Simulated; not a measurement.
Input and command of a calculation (plane waves; scalar-relativistic PAW potentials unless the input names others):

```yaml
crystal:
  lattice:
    - [0.0, 1.9005204428, 1.9480334539]
    - [1.9005204428, 0.0, 1.9480334539]
    - [1.9005204428, 1.9005204428, 0.0]
  atoms:
    - { symbol: Si, position: [0.0, 0.0, 0.0] }
basis:
  ecutwfc: 420
kpoints:
  mp_grid: { grid: [28, 28, 28] }
hamiltonian:
  xc: pbe96
  dispersion: d3bj
scf:
  occupations: { method: gaussian, width: 0.15 }
  max_iter: 50
output:
  forces: true
  eigenvalues: true
  stress: true
```

```bash
dft run input.yaml --threads 2 --pin off --max-ram 5120MiB --backend cpu --events-out ev --progress --plain --runs-dir out
```

Will this input run?

The program refuses it, because of an unknown functional (hamiltonian.xc: "pbe" → "pbe96"). With the sound run's settings it is accepted.

Abridged log:
```
Error: YAML parse error: error: line 13 column 7: hamiltonian.xc: unknown variant `pbe96`, expected one of `lda`, `lda-pw`, `pw92`, `pbe`, `pbesol`, `rpbe`, `revpbe`, `blyp`, `pbe0`, `revpbe0`, `b3lyp`, `b3lyp5`, `hse06`, `wpbeh`, `hiss`, `lc_wpbe`, `cam_b3lyp`, `hf`, `r2scan`, `r2scanh`, `r2scan0`, `r2scan50`
  --> <input>:13:7
   |
11 |   mp_grid: { grid: [28, 28, 28] }
12 | hamiltonian:
13 |   xc: pbe96
   |       ^ hamiltonian.xc: unknown variant `pbe96`, expected one of `lda`, `lda-pw`, `pw92`, `pbe`, `pbesol`, `rpbe`, `revpbe`, `blyp`, `pbe0`, `revpbe0`, `b3lyp`, `b3lyp5`, `hse06`, `wpbeh`, `hiss`, `lc_wpbe`, `cam_b3lyp`, `hf`, `r2scan`, `r2scanh`, `r2scan0`, `r2scan50`
14 |   dispersion: d3bj
15 | scf:
   |
```